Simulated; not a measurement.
# C: stress in a strained cell

Aim: deform C (equal xx and yy strain of -2 %) and compute stress, forces and field gradients with LAPW, PAW and all-electron datasets made for the crystal.

Computed with an electronic-structure code (DFT PBEsol, scalar-relativistic, unless a step's input says otherwise).

5 further runs of the same task are left out: 5 that didn't finish.

### 1 The starting structure

The structure is trigonal, space group R-3m (No. 166). The conventional cell has a = 2.456 Å, b = 2.456 Å, c = 10.041 Å, α = 90.00°, β = 90.00°, γ = 120.00°. C (site symmetry 3m) has 3 C at 1.42 Å as nearest neighbours.

Structure file:

```cif
data_structure
_symmetry_space_group_name_H-M 'P 1'
_symmetry_Int_Tables_number 1
_cell_length_a 3.6350
_cell_length_b 3.6350
_cell_length_c 3.6350
_cell_angle_alpha 39.490
_cell_angle_beta 39.490
_cell_angle_gamma 39.490
_cell_volume 17.48
loop_
_atom_site_label
_atom_site_type_symbol
_atom_site_fract_x
_atom_site_fract_y
_atom_site_fract_z
_atom_site_occupancy
C1 C 0.16400 0.16400 0.16400 1
C2 C 0.83600 0.83600 0.83600 1
```

Atoms are numbered in the order of the input: C1, C2.

### 2 The deformed structure

Space group R-3m before, R-3m after.

### 3 All-electron LAPW

The input, input.yaml:

```yaml
crystal:
  lattice:
    - [1.2034658196, 0.6948213149, 3.3470108394]
    - [-1.2034658196, 0.6948213149, 3.3470108394]
    - [0.0, -1.3896426297, 3.3470108394]
  atoms:
    - { symbol: C, position: [0.164, 0.164, 0.164] }
    - { symbol: C, position: [0.836, 0.836, 0.836] }
kpoints:
  mp_grid: { grid: [17, 17, 17] }
  band_path:
    path:
      - [0.0, 0.0, 0.0]
      - [0.5, 0.5, 0.5]
      - [0.8046029931, 0.1953970069, 0.5]
      - [0.5, -0.1953970069, 0.1953970069]
      - [0.5, 0.0, 0.0]
      - [0.0, 0.0, 0.0]
      - [0.3476985034, -0.3476985034, 0.0]
      - [0.6523014966, 0.0, 0.3476985034]
      - [0.5, 0.0, 0.5]
    npoints: 5
scf:
  occupations: { method: fermi_dirac, width: 0.03 }
hamiltonian:
  xc: pbesol
  pseudopotentials: { kind: all_electron, lapw: { basis_error: 0.0005 } }
output:
  forces: true
  stress: true
  eigenvalues: true
```

On the command line:

```
$ dft run input.yaml --threads 1 --pin off --max-ram 3072MiB --backend cpu --events-out ev --progress --plain --runs-dir out
```

### 4 PAW with frozen cores

The input, input.yaml:

```yaml
crystal:
  lattice:
    - [1.2034658196, 0.6948213149, 3.3470108394]
    - [-1.2034658196, 0.6948213149, 3.3470108394]
    - [0.0, -1.3896426297, 3.3470108394]
  atoms:
    - { symbol: C, position: [0.164, 0.164, 0.164] }
    - { symbol: C, position: [0.836, 0.836, 0.836] }
kpoints:
  mp_grid: { grid: [17, 17, 17] }
scf:
  occupations: { method: fermi_dirac, width: 0.03 }
hamiltonian:
  xc: pbesol
  pseudopotentials: { kind: paw }
output:
  forces: true
  stress: true
  eigenvalues: true
  efg: { contact_densities: true }
```

### 5 All-electron PAW on datasets made for the crystal

input.yaml: that of step 4 with these lines changed.

```diff
@@ -14,3 +14,3 @@
   xc: pbesol
-  pseudopotentials: { kind: paw }
+  pseudopotentials: { kind: all_electron, datasets: crystal }
 output:
```

(Steps that only read results are left out.)

What does the calculation give? Wanted: pressure; largest shear or deviatoric stress.

**Answer**, as computed:

| quantity | value |
| --- | --- |
| pressure | LAPW 19.77, PAW 19.83, crystal datasets 19.77 GPa |
| largest shear or deviatoric stress (LAPW) | 18.89 GPa |

**Reading.** The largest part of the stress beyond the pressure is 18.89 GPa in size, in the zz component; the atoms are carried along and not relaxed. No run of the undeformed cell stands beside it, so the pressure holds what the given cell had before the change. PAW: stress within 0.11 GPa of LAPW, forces within 1 meV/Å. Crystal datasets: stress within 0.01 GPa of LAPW, forces within 1 meV/Å.

**Sources of the measured values.**

Fullerene $\mathrm{C_{60}}$: measured properties of the molecular solid

The space group $R\bar{3}m$ belongs to the rhombohedral polymer of $\mathrm{C_{60}}$, but the values below describe unpolymerised molecules, whose pure solid is face-centred cubic at room temperature. The Raman pentagon-pinch mode shows this for the films in which it was measured, since in the polymer it lies roughly $60\ \mathrm{cm^{-1}}$ lower.

That mode, $A_g(2)$, was found at $1465\ \mathrm{cm^{-1}}$ in a 160 nm film on Si(100), with 514.5 nm excitation [3], and at $1468\ \mathrm{cm^{-1}}$ in a film between gold mirrors, where tuning the cavity enhanced it selectively [4]. Calibration or laser heating could account for the difference. The cavity spectra also gave the lowest $H_g$ mode at $270\ \mathrm{cm^{-1}}$ and the breathing mode $A_g(1)$ at $495\ \mathrm{cm^{-1}}$ [4]. All three were measured at room temperature. Anharmonicity places the observed pinch mode below its harmonic frequency, by roughly 1 to 2%.

Neutral $\mathrm{C_{60}}$ segregated within nominal $\mathrm{Na_2C_{60}}$ absorbs in the infrared at $1428\ \mathrm{cm^{-1}}$, the $T_{1u}(4)$ mode, at room temperature [2]. In the same material, a $^{13}\mathrm{C}$ NMR line at 143 ppm relative to TMS, which appeared with a repetition time of 250 s, was assigned to the neutral molecules [2].

The optical absorption edge of an unirradiated 230 nm film on quartz gave a gap of 1.97 eV; reported gaps run from about 1.5 eV in highly crystalline films to 2.3 eV in highly disordered ones [3]. Two-photon photoemission from a film on graphite gave a HOMO–LUMO separation of 2.9 eV, read from peak to peak for the outermost layer and dependent on the assignment of one peak to the LUMO of the neutral molecule [1]. The paper holds that it exceeds the bulk gap because surface molecules have fewer neighbours, but the bulk gap it cites was taken from thresholds, not peaks [1]; peak-to-peak separations from direct and inverse photoemission are larger, roughly 3.5 eV. The optical and transport gaps are different quantities: electron–hole attraction lowers the optical gap below the transport gap. Photoelectron spectroscopy put the HOMO onset 1.8 eV below the Fermi level on graphite [1].

The C 1s binding energy was 284.6 eV in air-exposed powder pressed into a pellet [5], and 285.0 eV for the fitted $sp^2$ component of a partly surface-oxidised powder [6]. Energy referencing and peak fitting may both contribute to the difference. In X-ray absorption by free-standing crystallites, the last $\pi^*$ peak lies at 288.5 eV, assigned to an $a_g$ orbital with the help of calculation [5].

Sources

[1] "Direct observation of photocarrier electron dynamics in C60 films on graphite by time-resolved two-photon photoemission" (2016, doi:10.1038/srep35853)
[2] "Phase segregation on the nanoscale in Na2C60" (2006, arXiv:cond-mat/0607245)
[3] "Swift Heavy Ion Induced Modification Studies of C60 Thin Films" (2002, arXiv:cond-mat/0207602)
[4] "Microcavity Enhanced Raman Spectroscopy of Fullerene C60 Bucky Balls" (2020, doi:10.3390/s20051470)
[5] "Spectromicroscopy of C60 and azafullerene C59N: Identifying surface adsorbed water" (2016, doi:10.1038/srep35605)
[6] "Fullerene Rosette: Two-Dimensional Interactive Nanoarchitectonics and Selective Vapor Sensing" (2022, doi:10.3390/ijms23105454)

Time and hardware: 3 timed runs behind this (inputs of 2 atoms) needed 2.2 to 26 s of wall time each, on one thread of Intel Xeon 6975P-C (Granite Rapids). The hosts were shared, and the program was a development build.
